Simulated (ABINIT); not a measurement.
A run of ABINIT 10.8.3 (patched build):

Contents of run.abi:

```
# Datasets
ndtset 3

# Pseudopotentials
pp_dirpath "./"
pseudos "As.upf, Al.upf"

# Structure
acell 7.5162452964 7.5162452964 7.5162452964
rprim
     0.0000000000     0.7071067812     0.7071067812
     0.7071067812     0.0000000000     0.7071067812
     0.7071067812     0.7071067812     0.0000000000
ntypat 2
znucl 33 13
natom 2
typat 1 2
chkprim 0
chksymtnons 0
tolsym 1.0e-6
xred
            3/4            3/4            3/4
            0.0            0.0            0.0

# Plane-wave basis
ecut 40.0
ecutsm 0.5

# k points
ngkpt 4 4 4
nshiftk 4
shiftk
     0.5000000000     0.5000000000     0.5000000000
     0.5000000000     0.0000000000     0.0000000000
     0.0000000000     0.5000000000     0.0000000000
     0.0000000000     0.0000000000     0.5000000000

# Exchange and correlation
ixc 7

# Bands and occupations
nband 9
occopt 1

# SCF cycle
nstep 80
diemac 6.0

# Output
prteig 0
prtebands 0
prtwf 0
prtden 0
prtpot 0

# Dataset 1: ground state
kptopt1 1
tolvrs1 1.0e-15
prtwf1 1

# Dataset 2: derivatives of the wave functions by k
iscf2 -3
rfelfd2 2
rfdir2 1 1 1
getwfk2 1
kptopt2 2
nqpt2 1
qpt2 0.0 0.0 0.0
tolwfr2 1.0e-18
prtwf2 1

# Dataset 3: response at q = 0 to electric field
rfelfd3 3
rfdir3 1 1 1
getwfk3 1
getddk3 2
kptopt3 2
nqpt3 1
qpt3 0.0 0.0 0.0
tolvrs3 1.0e-9
```

The input mrgddb.in:

```
merged_DDB
AlAs
2
runo_DS1_DDB
runo_DS3_DDB
```

The input anaddb.abi:

```
ddb_filepath "merged_DDB"
output_file "anaddb.abo"
outdata_prefix "ana"
asr 2
chneut 1
dipdip 1
dieflag 2
enunit 0
```

Potentials or basis: PseudoDojo NC SR LDA v0.4.1 standard.

The run is started by

```sh
$ abinit run.abi > log 2>&1
$ mrgddb < mrgddb.in > mrgddb.log 2>&1
$ anaddb anaddb.abi > anaddb.log 2>&1
```

Hardware: 1 thread of Intel(R) Xeon(R) Processor @ 2.50GHz (Skylake/Cascade Lake) (shared host).

Problem. Estimate the wall time of this run.

Solution. Run time: 24 min on 1 thread of Intel(R) Xeon(R) Processor @ 2.50GHz (Skylake/Cascade Lake) (shared host), peak memory 0.28 GiB. Counts: scf iterations 60, mpi ranks 1, k points 10, bands 9, plane waves 3643.
